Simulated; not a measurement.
# SnO2 (P4_2/mnm): Si in place of Sn

Aim: put Si in place of Sn into a supercell of SnO2 (P4_2/mnm) with 24 atoms, relax the atoms and find what it costs and how the neighbours respond.

All numbers below are computed with an electronic-structure code (DFT PBEsol, scalar-relativistic, plane waves, PAW).

2 further runs of the same task are left out: 2 set aside as unsound or not needed.

### 1 The starting structure

The cell holds 24 atoms (O16SiSn7): a = 6.744 Å, b = 6.744 Å, c = 8.001 Å, α = 114.92°, β = 114.92°, γ = 90.00°.

The coordinates of this cell stand in the input of its own run.

The host was relaxed before at PBEsol: a = 4.768 Å, b = 4.768 Å, c = 3.212 Å, α = 90.00°, β = 90.00°, γ = 90.00° (conventional cell), 12.174 Å³/atom.

Places, in fractions of the supercell: Si in place of Sn at (0.625, 0.125, 0.250). The start keeps the symmetry of the ideal site.

Earlier runs gave the host's free energy in this supercell, -56572.269 eV, its gap, 0.92 eV.

### 2 Charge 0, atoms relaxed

File input.yaml:

```yaml
crystal:
  lattice:
    - [-4.7684401835, 4.7684401835, 0.0]
    - [-4.7684401835, -4.7684401835, 0.0]
    - [4.7684401835, 0.0, 6.42479141]
  atoms:
    - { symbol: Si, position: [0.625, 0.125, 0.25] }
    - { symbol: Sn, position: [0.875, 0.375, 0.75] }
    - { symbol: Sn, position: [0.125, 0.625, 0.25] }
    - { symbol: Sn, position: [0.375, 0.875, 0.75] }
    - { symbol: Sn, position: [0.0, 1.0, 0.0] }
    - { symbol: Sn, position: [0.25, 0.25, 0.5] }
    - { symbol: Sn, position: [0.5, 0.5, 0.0] }
    - { symbol: Sn, position: [0.75, 0.75, 0.5] }
    - { symbol: O, position: [0.9312544396, 0.125, 0.25] }
    - { symbol: O, position: [0.1812544396, 0.375, 0.75] }
    - { symbol: O, position: [0.4312544396, 0.625, 0.25] }
    - { symbol: O, position: [0.6812544396, 0.875, 0.75] }
    - { symbol: O, position: [0.3187455604, 0.125, 0.25] }
    - { symbol: O, position: [0.5687455604, 0.375, 0.75] }
    - { symbol: O, position: [0.8187455604, 0.625, 0.25] }
    - { symbol: O, position: [0.0687455604, 0.875, 0.75] }
    - { symbol: O, position: [0.5, 0.1937455604, 0.0] }
    - { symbol: O, position: [0.75, 0.4437455604, 0.5] }
    - { symbol: O, position: [0.0, 0.6937455604, 0.0] }
    - { symbol: O, position: [0.25, 0.9437455604, 0.5] }
    - { symbol: O, position: [0.5, 0.8062544396, 0.0] }
    - { symbol: O, position: [0.75, 0.0562544396, 0.5] }
    - { symbol: O, position: [0.0, 0.3062544396, 0.0] }
    - { symbol: O, position: [0.25, 0.5562544396, 0.5] }
  host:
    lattice:
      - [4.7684401835, 0.0, 0.0]
      - [0.0, 4.7684401835, 0.0]
      - [0.0, 0.0, 3.212395705]
    atoms:
      - { symbol: Sn, position: [0.5, 0.5, 0.5] }
      - { symbol: Sn, position: [0.0, 0.0, 0.0] }
      - { symbol: O, position: [0.1937455604, 0.8062544396, 0.5] }
      - { symbol: O, position: [0.8062544396, 0.1937455604, 0.5] }
      - { symbol: O, position: [0.3062544396, 0.3062544396, 0.0] }
      - { symbol: O, position: [0.6937455604, 0.6937455604, 0.0] }
basis:
  ecutwfc: 420
  xc_grid: 2
kpoints:
  mp_grid: { grid: [3, 3, 3], shift: [0.0, 0.0, 0.0] }
hamiltonian:
  xc: pbesol
scf:
  occupations: { method: gaussian, width: 0.02 }
output:
  forces: true
  stress: false
  eigenvalues: true
  charged_corrections: { defect_position: [0.625, 0.125, 0.25] }
  write_density: true
  write_potential: true
  elf: true
  volumetric_format: npy
relax:
  adjacent_minimum: "off"
  f_tol: 0.03
  max_steps: 40
```

The run is started by

```
dft run input.yaml --threads 8 --pin off --max-ram 16384MiB --backend cpu --events-out ev --progress --plain --runs-dir out
```

Output (excerpt; [...] marks lines left out):

```text
Warning: RAYON_NUM_THREADS=8 ignored (pool sized by the plan → 8); use --threads N
[...]
Pseudopotentials: kind: paw
Pseudopotential: Si, paw, valence charge 4, recommended cutoff 420 eV (normal), Si.paw
Pseudopotential: Sn, paw, valence charge 14, recommended cutoff 420 eV (normal), Sn.paw
Pseudopotential: O, paw, valence charge 6, recommended cutoff 420 eV (normal), O.paw
Functional definition: PBEsol
[...]
Crystal: 24 atoms, lattice volume = 292.174 Å³
Basis set: ecut = 420 eV, 5725 PW (Γ), exchange–correlation on 96×96×108 points (8 copies of the dense FFT grid, shifted against one another)
Bands: 123, of which v1, the nominal top of the filled ones, is band 99 counted from 1 (98 counted from 0)
Symmetry: 8 space group operations
Space group: Immm (ITA 71), of the structure as read, at distance tolerance 6.6e-5 Å
k-points: 8 of 27
[...]
SCF iter   1: F=—  HF=-51244.030608 eV  |F-HF|=—  |Δ(HF+E_count)|=         —  Δρ=1.60e-2  dr2=5.96e-1  ethr=1.77e-3  ⟨swp⟩=6.0  Hψ=3985  notcnv=0  defer=18
[...]
relax step   1: F+E_penalty+E_count = -51243.86456059 eV  Δ(F+E_penalty+E_count) = +0.000e0 eV  max|allowed force component| = 2.065e0 eV/Å  Δτ_max = 0.0000 Å  (6 SCF iters, dr2 threshold 2.25e-5 eV, accepted)
[...]
relax step   4: F+E_penalty+E_count = -51245.55550068 eV  Δ(F+E_penalty+E_count) = -6.014e-2 eV  max|allowed force component| = 9.546e-2 eV/Å  Δτ_max = 0.0281 Å  (5 SCF iters, dr2 threshold 1.00e-4 eV, accepted)
[...]
relax step   5: F+E_penalty+E_count = -51245.55717530 eV  Δ(F+E_penalty+E_count) = -1.675e-3 eV  max|allowed force component| = 7.748e-2 eV/Å  Δτ_max = 0.0068 Å  (6 SCF iters, accepted)
[...]
SCF iter   6: F=-51245.557608 eV  HF=-51245.557608 eV  |F-HF|=2.48e-8  |Δ(HF+E_count)|=   5.28e-9  Δρ=3.87e-6  dr2=3.57e-8  ethr=5.05e-11  ⟨swp⟩=15.0  Hψ=6869  notcnv=0
[...]
```

### 3 The output, continued: Si_Sn, charge +0, atoms relaxed at the host's cell

The log, continued:

```text
relax step   6: F+E_penalty+E_count = -51245.55760775 eV  Δ(F+E_penalty+E_count) = -4.325e-4 eV  max|allowed force component| = 6.951e-3 eV/Å  Δτ_max = 0.0026 Å  (6 SCF iters, accepted)
SCF converged after 6 iterations
Free energy (F): -51245.557608 eV
Harris-Foulkes:  -51245.557608 eV  (|F-HF|=2.48e-8)
Internal energy: -51245.557608 eV  (E = F + TS)
E sigma→0 (E₀):  -51245.557608 eV
Fermi energy:    8.928021 eV
--- Per-component energies (eV) ---
  E_band       = -564.654079
  E_kinetic    = 4154.335345
  E_local      = -11115.321494  (includes V_loc(G=0)·N_el)
  E_nonlocal   = 600.975748
  E_hartree    = 5582.513526
  E_xc         = -3848.561445
  E_vxc        = -2193.772057  (∫ρ·V_xc dr)
  E_paw        = -31469.399768  (= ΣΔE_a)
  E_vpaw       = -3175.934707  (= ΣTr[D̂ρ^β])
  E_aug_tail   = 0.039141  (compensation charges beyond the density's cutoff)
  E_ewald      = -15152.728707
  E_core_change = 2.590046  (= ΣΔE_core)
  E_smearing   = -0.000000  (= −TS)
  E_closure    = 0.000000  (closes the sum)
  Σ components = -51245.557608   (vs F -51245.557608, Δ=0.00e0)
--- Forces (eV/Å), atoms counted from 1 ---
  atom   1  Si     0.00000000     0.00000000     0.00000000
  atom   2  Sn     0.00000000    -0.00000000     0.00243005
  atom   3  Sn     0.00000000    -0.00000000     0.00000000
  atom   4  Sn     0.00000000    -0.00000000    -0.00243005
  atom   5  Sn     0.00000000     0.00000000    -0.00137171
  atom   6  Sn     0.00000000     0.00000000     0.00137171
  atom   7  Sn     0.00000000     0.00000000     0.00695120
  atom   8  Sn     0.00000000     0.00000000    -0.00695120
  atom   9  O     -0.00022584     0.00022584     0.00000000
  atom  10  O      0.00118948    -0.00118948    -0.00121366
  atom  11  O      0.00114340    -0.00114340     0.00000000
  atom  12  O      0.00118948    -0.00118948     0.00121366
  atom  13  O      0.00022584    -0.00022584     0.00000000
  atom  14  O     -0.00118948     0.00118948    -0.00121366
  atom  15  O     -0.00114340     0.00114340     0.00000000
  atom  16  O     -0.00118948     0.00118948     0.00121366
  atom  17  O     -0.00022929    -0.00022929     0.00078798
  atom  18  O     -0.00022929    -0.00022929    -0.00078798
  atom  19  O      0.00130230     0.00130230    -0.00135845
  atom  20  O      0.00130230     0.00130230     0.00135845
  atom  21  O      0.00022929     0.00022929     0.00078798
  atom  22  O      0.00022929     0.00022929    -0.00078798
  atom  23  O     -0.00130230    -0.00130230    -0.00135845
  atom  24  O     -0.00130230    -0.00130230     0.00135845
  max |Σ_I F_I| component: 1.08e-18 eV/Å
--- Band table (eV; the first three rows and the last of 8) ---
  k-point 0: bands = ["-12.5224", "-12.4217", "-12.1645", "-12.1525", "-12.0944", "-12.0620", "-12.0550", "-12.0056", "-11.9955", "-11.9929", "-11.8590", "-11.8450", "-11.7249", "-11.6934", "-11.6624", "-11.6397", "-11.6332", "-11.6120", "-11.6109", "-11.6006", "-11.5863", "-11.5744", "-11.5738", "-11.5697", "-11.5244", "-11.5242", "-11.5081", "-11.4632", "-11.4313", "-11.4281", "-11.3963", "-11.3940", "-11.3815", "-11.3783", "-11.3768", "-10.3096", "-8.8643", "-8.7496", "-8.6735", "-8.5561", "-8.5416", "-8.5058", "-8.4241", "-8.3227", "-7.9620", "-7.9404", "-7.8725", "-7.8146", "-7.2540", "-7.1333", "-7.0280", "0.3535", "1.0681", "1.0720", "1.4667", "1.6667", "1.6877", "1.8158", "3.9503", "4.2228", "4.2353", "4.4178", "4.4953", "4.5764", "4.5859", "4.6263", "4.6813", "4.7284", "4.7460", "4.9366", "5.3364", "5.3836", "5.4080", "5.4239", "5.5655", "5.5914", "5.7093", "5.7456", "6.0162", "6.0392", "6.3736", "6.5160", "6.7070", "7.0465", "7.0508", "7.0977", "7.2007", "7.3140", "7.5103", "7.5229", "7.5347", "7.6657", "7.8018", "7.8314", "7.8722", "7.8809", "7.8907", "7.9340", "8.6525", "9.2035", "12.5956", "12.9136", "12.9558", "13.4471", "13.5030", "13.9971", "14.0861", "14.6556", "15.4609", "16.2638", "16.4789", "16.8000", "17.0885", "17.4041", "17.9323", "18.0741", "18.3693", "18.4588", "18.5445", "18.5482", "18.6883", "18.7514", "18.7582"]
  k-point 1: bands = ["-12.4470", "-12.4152", "-12.2965", "-12.2070", "-12.1596", "-12.1510", "-12.0951", "-11.9859", "-11.8949", "-11.8607", "-11.7947", "-11.7521", "-11.7261", "-11.6978", "-11.6710", "-11.6585", "-11.6354", "-11.6331", "-11.6063", "-11.6062", "-11.5939", "-11.5746", "-11.5739", "-11.5667", "-11.5268", "-11.5227", "-11.4993", "-11.4650", "-11.4305", "-11.4287", "-11.4039", "-11.3943", "-11.3823", "-11.3772", "-11.3768", "-10.1575", "-9.5746", "-8.8078", "-8.6043", "-8.5284", "-8.5278", "-8.5070", "-8.3678", "-8.1090", "-8.0743", "-7.7503", "-7.6167", "-7.4651", "-7.3512", "-7.2904", "-7.1990", "0.1800", "0.5264", "0.6743", "0.7688", "2.4870", "2.6809", "2.8239", "3.5202", "3.6351", "4.0570", "4.3712", "4.3725", "4.5446", "4.5716", "4.8062", "4.8426", "4.8600", "5.0368", "5.3412", "5.3439", "5.3937", "5.4301", "5.5586", "5.5669", "5.6800", "5.8245", "5.8546", "5.9828", "6.1044", "6.1220", "6.1604", "6.2595", "6.2637", "6.6549", "7.1495", "7.2141", "7.4744", "7.4922", "7.5447", "7.6383", "7.6465", "7.6841", "7.7682", "7.8403", "7.9111", "7.9187", "7.9493", "8.4864", "10.7402", "12.1067", "12.6674", "12.8199", "12.8655", "13.4336", "14.2322", "14.9903", "15.5498", "15.6180", "15.7166", "15.7983", "16.6939", "16.8593", "17.1876", "17.2870", "17.4205", "17.6501", "18.3363", "18.6188", "18.9361", "19.1337", "19.1462", "19.2397"]
  k-point 2: bands = ["-12.4655", "-12.4114", "-12.3011", "-12.2431", "-12.1547", "-12.1531", "-12.0515", "-12.0068", "-11.9100", "-11.8639", "-11.7820", "-11.7335", "-11.6970", "-11.6781", "-11.6603", "-11.6576", "-11.6234", "-11.6176", "-11.6052", "-11.5937", "-11.5898", "-11.5744", "-11.5714", "-11.5713", "-11.5266", "-11.5229", "-11.4991", "-11.4752", "-11.4251", "-11.4207", "-11.4038", "-11.3975", "-11.3853", "-11.3788", "-11.3746", "-10.0929", "-9.3851", "-9.1174", "-9.0401", "-8.6063", "-8.4714", "-8.4544", "-8.3682", "-8.3446", "-8.1772", "-7.5846", "-7.5266", "-7.4093", "-7.2347", "-7.0974", "-7.0456", "0.6121", "0.8313", "1.0038", "1.5361", "1.6172", "1.9877", "2.5407", "3.3796", "3.6374", "3.9072", "4.0573", "4.1378", "4.2081", "4.2474", "4.3201", "4.4851", "4.6976", "4.7435", "5.1766", "5.2218", "5.3232", "5.5343", "5.5359", "5.6106", "5.6118", "5.6960", "5.8530", "6.5354", "6.6947", "6.6967", "6.8156", "6.8191", "6.9365", "6.9925", "7.1373", "7.2226", "7.2909", "7.4328", "7.4432", "7.4861", "7.5347", "7.6273", "7.7402", "7.7975", "7.8862", "7.9516", "8.0307", "8.4555", "10.6887", "12.2594", "13.1022", "13.3121", "13.3722", "13.5053", "14.0639", "14.5712", "15.2035", "15.2362", "15.8809", "16.1745", "16.3799", "16.7504", "17.3761", "17.4151", "17.5650", "17.9595", "18.2336", "18.2770", "18.6894", "18.9390", "19.0257", "19.0341"]
  k-point 7: bands = ["-12.5580", "-12.3993", "-12.2955", "-12.2831", "-12.1877", "-12.1049", "-12.0475", "-11.9143", "-11.8698", "-11.8223", "-11.7860", "-11.7044", "-11.6981", "-11.6903", "-11.6770", "-11.6502", "-11.6276", "-11.6014", "-11.5957", "-11.5871", "-11.5780", "-11.5775", "-11.5743", "-11.5655", "-11.5365", "-11.5275", "-11.5000", "-11.4759", "-11.4257", "-11.4207", "-11.3980", "-11.3920", "-11.3857", "-11.3779", "-11.3747", "-9.9905", "-9.2743", "-9.0883", "-9.0758", "-8.9947", "-8.9886", "-8.7758", "-8.6724", "-7.9576", "-7.5813", "-7.4888", "-7.4175", "-7.4151", "-7.1584", "-7.0609", "-7.0557", "1.0330", "1.2609", "1.3474", "1.6553", "1.7901", "1.8785", "2.0365", "2.9252", "3.1824", "3.3076", "3.6268", "3.6497", "3.7775", "3.9234", "4.1855", "4.4302", "4.8711", "4.9299", "5.0599", "5.0790", "5.1602", "5.2730", "5.8435", "5.9636", "6.2722", "6.3865", "6.6316", "6.6359", "6.7358", "6.7703", "6.8484", "6.8873", "6.9998", "7.0620", "7.1120", "7.1617", "7.2751", "7.3670", "7.3895", "7.4571", "7.4641", "7.6913", "7.7149", "7.7966", "7.8376", "7.8761", "8.0063", "8.2857", "11.1635", "12.9824", "13.0354", "13.1643", "13.2086", "13.7619", "14.0837", "14.6198", "14.9922", "15.3773", "16.1233", "16.2199", "16.5069", "16.7809", "16.8363", "17.2326", "17.3645", "17.5613", "17.6307", "17.8563", "18.4893", "18.9118", "19.1100", "19.2623"]
--- Relaxed structure (6 steps of the walk, 6 accepted, 0 SCFs on fresh bases) ---
  F+E_penalty+E_count = -51245.55760775 eV   max|allowed force component| = 6.951e-3 eV/Å
  atoms:
    - { symbol: Si, position: [0.625, 0.12500000000000006, 0.25] }
    - { symbol: Sn, position: [0.8678632260277386, 0.36786322602773847, 0.7357264520554769] }
    - { symbol: Sn, position: [0.12500000000000006, 0.625, 0.25] }
    - { symbol: Sn, position: [0.38213677397226153, 0.8821367739722616, 0.7642735479445231] }
    - { symbol: Sn, position: [0.0025574367217603947, 1.0025574367217605, 0.005114873443520789] }
    - { symbol: Sn, position: [0.24744256327823963, 0.24744256327823963, 0.49488512655647926] }
    - { symbol: Sn, position: [0.5026981875494727, 0.5026981875494727, 0.005396375098945411] }
    - { symbol: Sn, position: [0.7473018124505273, 0.7473018124505273, 0.4946036249010546] }
    - { symbol: O, position: [0.9155789405708632, 0.12499999999999994, 0.25] }
    - { symbol: O, position: [0.18429311676499008, 0.37622358547676854, 0.7524471709535371] }
    - { symbol: O, position: [0.4288148534117854, 0.625, 0.25] }
    - { symbol: O, position: [0.681845945811453, 0.8737764145232315, 0.7475528290464628] }
    - { symbol: O, position: [0.3344210594291367, 0.12499999999999997, 0.25] }
    - { symbol: O, position: [0.568154054188547, 0.37622358547676854, 0.7524471709535371] }
    - { symbol: O, position: [0.8211851465882147, 0.625, 0.25] }
    - { symbol: O, position: [0.0657068832350099, 0.8737764145232314, 0.7475528290464628] }
    - { symbol: O, position: [0.5167687351417553, 0.1969302590243555, 0.033537470283510555] }
    - { symbol: O, position: [0.7332312648582446, 0.41339278874084484, 0.46646252971648944] }
    - { symbol: O, position: [-0.002819153153991701, 0.6900686645131636, -0.005638306307983402] }
    - { symbol: O, position: [0.2528191531539917, 0.945706970821147, 0.5056383063079833] }
    - { symbol: O, position: [0.5167687351417553, 0.836607211259155, 0.033537470283510555] }
    - { symbol: O, position: [0.7332312648582447, 0.053069740975644514, 0.46646252971648944] }
    - { symbol: O, position: [-0.002819153153991701, 0.304293029178853, -0.005638306307983402] }
    - { symbol: O, position: [0.2528191531539916, 0.5599313354868365, 0.5056383063079833] }
```

Wall time 21 s (8 threads of Arm Neoverse V2, shared host); peak memory 1.6 GiB.

Relaxation path:

```csv
step,energy from step 1 (eV/cell),largest force component (eV/Å)
1,0.0000,2.0654
2,-1.3464,1.0914
3,-1.6308,0.7534
4,-1.6909,0.0955
5,-1.6926,0.0775
6,-1.6930,0.0070
```

Step 1 is the start.

The largest move, 0.23 Å, is shared by several atoms, O22 among them.

It ends with free energy -51245.558 eV, gap on the mesh 0.55 eV.

Density in a lattice plane of the grid's cell (edges 6.74 and 6.74 Å, at 0.250 of the third edge), which holds Si and Sn and O.

Ten even steps from '0' (0.04 e/Å³) to '9' (13.70 e/Å³):
```
000000000000000000000000
000000000000000000000000
000000000000000000000000
000000000000000000000000
000000000000000000000000
012321000121000000012100
027972001344200000244310
027962001344100000244210
012321000121000000012100
000000000000000000000000
000000000000000000000000
000000000000000000000000
000000000000000000000000
000000000000000000000000
000000000000000000000000
000000012100000000000121
100000134310000000001353
100000134310000000001343
000000012100000000000121
000000000000000000000000
```
Columns run along the first of these edges and rows up along the second, over one cell in 24 and 20 even steps from the bottom left corner. Atoms in the plane (fractional): Si at (0.62, 0.13), Sn at (0.13, 0.62), O at (0.92, 0.12), O at (0.43, 0.62), O at (0.33, 0.12), O at (0.82, 0.62).

ELF in the same plane.

Values, 12 rows by 12 columns:
```
0.05 0.03 0.03 0.06 0.11 0.04 0.03 0.08 0.08 0.04 0.04 0.11
0.04 0.09 0.09 0.04 0.04 0.10 0.04 0.02 0.02 0.04 0.10 0.05
0.13 0.22 0.22 0.14 0.49 0.78 0.59 0.10 0.09 0.58 0.78 0.50
0.20 0.02 0.03 0.20 0.77 0.65 0.79 0.25 0.26 0.77 0.65 0.77
0.20 0.03 0.03 0.20 0.77 0.63 0.79 0.25 0.26 0.77 0.64 0.78
0.13 0.24 0.24 0.14 0.50 0.79 0.61 0.09 0.10 0.60 0.79 0.50
0.04 0.09 0.09 0.04 0.05 0.10 0.04 0.02 0.02 0.04 0.09 0.04
0.05 0.03 0.03 0.05 0.12 0.04 0.03 0.08 0.08 0.04 0.04 0.12
0.56 0.10 0.10 0.56 0.79 0.53 0.16 0.22 0.22 0.16 0.53 0.79
0.77 0.20 0.21 0.76 0.64 0.82 0.58 0.11 0.12 0.56 0.82 0.63
0.77 0.20 0.21 0.75 0.63 0.82 0.58 0.12 0.11 0.57 0.82 0.62
0.58 0.10 0.10 0.57 0.80 0.55 0.15 0.23 0.24 0.16 0.54 0.80
```
Columns run along the first of these edges and rows up along the second, over one cell in 12 and 12 even steps from the bottom left corner. Atoms in the plane (fractional): Si at (0.62, 0.13), Sn at (0.13, 0.62), O at (0.92, 0.12), O at (0.43, 0.62), O at (0.33, 0.12), O at (0.82, 0.62).

Both are smooth fields of the valence electrons: close to the nuclei they are not physical.

Maxima of ELF outside the ion cores: 0.87 beside O, off the lines to its neighbours, 0.6 Å from O; 0.85 on the O–Si line, 0.7 Å from O; 0.84 in the shell around O, 0.6 Å from O.

### 4 How the shell moved

| state | neighbours of the first change (round the atom where it ends) | largest move from the ideal sites (Å) | cell moment (μB) | gap on the mesh (eV) |
| --- | --- | --- | --- | --- |
| ideal sites | 2 O at 2.06, 4 O at 2.07 Å |  | 0.00 |  |
| charge 0 | 4 O at 1.85, 2 O at 1.96 Å | 0.23 | 0.00 | 0.55 |

### 5 Results

| quantity | value |
| --- | --- |
| formation energy, neutral | -1.58 eV |
| largest move, neutral | 0.23 Å |

What this shows: With atoms taken from and given to the elements' standard states, the neutral defect gains 1.58 eV; that is one limit of the chemical potentials, and it holds no correction for gases. A gain means that this limit lies outside the range in which the host is stable, or that the atom binds strongly. In the neutral cell the 6 nearest neighbours move in by 0.18 Å on average. A cell of 24 atoms is small: the defect feels its images, and no test of size was made.
